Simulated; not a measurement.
The system is Mg2Ge.

```
Ge Mg
1.0
     0.00000    3.18900    3.18900
     3.18900    0.00000    3.18900
     3.18900    3.18900    0.00000
Ge Mg
1 2
Cartesian
  0.0000 0.0000 0.0000
  4.7835 4.7835 4.7835
  1.5945 1.5945 1.5945
```

```yaml
Program: an electronic-structure code
Task: relaxation of cell and atoms
Functional: PBEsol
Dispersion: D4
Potentials_or_basis: built-in PAW
Cutoff: "420 eV (not typed: the program's choice for these potentials)"
k_mesh: 7 × 7 × 7
Occupations: fermi-dirac, width 0.05 eV
Spin: no spin polarisation
```

At the start: volume 21.62 Å³/atom.

Question: Where does the relaxation end?

Answer: It ends after 4 steps and the volume is 21.11 Å³/atom (-2.4 %); space group Fm-3m (No. 225, to 0.05 Å).

The path:
```tsv
step	energy change (eV)	largest force (eV/Å)	volume (Å³)
1	0.0000	0.0000	64.86
2	-0.0060	0.0000	62.98
3	-0.0063	0.0000	63.33
4	-0.0062	0.0000	63.33
```

Final structure:
```
Ge Mg
1.0
     0.00000    3.16368    3.16368
     3.16368    0.00000    3.16368
     3.16368    3.16368    0.00000
Ge Mg
1 2
Direct
  0.00000 0.00000 0.00000
  0.75000 0.75000 0.75000
  0.25000 0.25000 0.25000
```

Caveat: the plane-wave basis is chosen anew once the cell has moved, so the energies of steps on either side of that aren't comparable; the PAW data sets come from PBE, with cores solved anew for the run's functional, which leaves a small shift of forces and pressure.

A run of the PBEsol+D4 cell relaxation behind this (3 atoms in its input) took 6.8 s of wall time on one thread of Intel Xeon at 2.3 GHz, with a peak memory of 0.36 GiB. The command was `dft run input.yaml --threads 1 --pin off --max-ram 3584MiB --backend cpu --events-out ev --progress --plain --runs-dir out`. The host was shared with other jobs. The program was a development build.
